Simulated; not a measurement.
# TiMo: the cost of one run

Method: DFT PBE, scalar-relativistic, plane waves, PAW.

2 further runs of the same task are left out: 2 set aside as unsound or not needed.

**1. The system as given**

The structure is orthorhombic, space group Cmmm (No. 65). The conventional cell has a = 3.184 Å, b = 4.663 Å, c = 4.299 Å, α = 90.00°, β = 90.00°, γ = 90.00°. Around Ti (site symmetry mmm) lie 4 Mo at 2.67 Å and 4 Ti at 2.82 Å. Around Mo (site symmetry mmm) lie 4 Ti at 2.67 Å and 4 Mo at 2.82 Å.

As a file:

```cif
data_structure
_symmetry_space_group_name_H-M 'Cmmm'
_symmetry_Int_Tables_number 65
_cell_length_a 3.1841
_cell_length_b 4.6631
_cell_length_c 4.2990
_cell_angle_alpha 90.000
_cell_angle_beta 90.000
_cell_angle_gamma 90.000
_cell_volume 63.83
loop_
_atom_site_label
_atom_site_type_symbol
_atom_site_symmetry_multiplicity
_atom_site_Wyckoff_symbol
_atom_site_fract_x
_atom_site_fract_y
_atom_site_fract_z
_atom_site_occupancy
Ti1 Ti 2 c 0.50000 0.00000 0.50000 1
Mo1 Mo 2 a 0.00000 0.00000 0.00000 1
```

It goes back to an entry of the Materials Project, which need not be the stable form.

**2. Reference cell for the strains**

Input file input.yaml:

```yaml
crystal:
  lattice:
    - [3.1840811199, 0.0, 0.0]
    - [0.0, 4.6630651583, 0.0]
    - [0.0, 0.0, 4.2990091405]
  atoms:
    - { symbol: Ti, position: [0.5, 0.0, 0.5] }
    - { symbol: Ti, position: [0.0, 0.5, 0.5] }
    - { symbol: Mo, position: [0.0, 0.0, 0.0] }
    - { symbol: Mo, position: [0.5, 0.5, 0.0] }
basis:
  ecutwfc: 420
kpoints:
  mp_grid: { grid: [14, 10, 10] }
hamiltonian:
  xc: pbe
scf:
  occupations: { method: gaussian, width: 0.1 }
output:
  forces: true
  stress: true
  eigenvalues: true
```

Q: Estimate wall time and peak memory on 1 thread of an x86-64 CPU, shared host.

About 28 s, with a peak of 0.79 GiB.
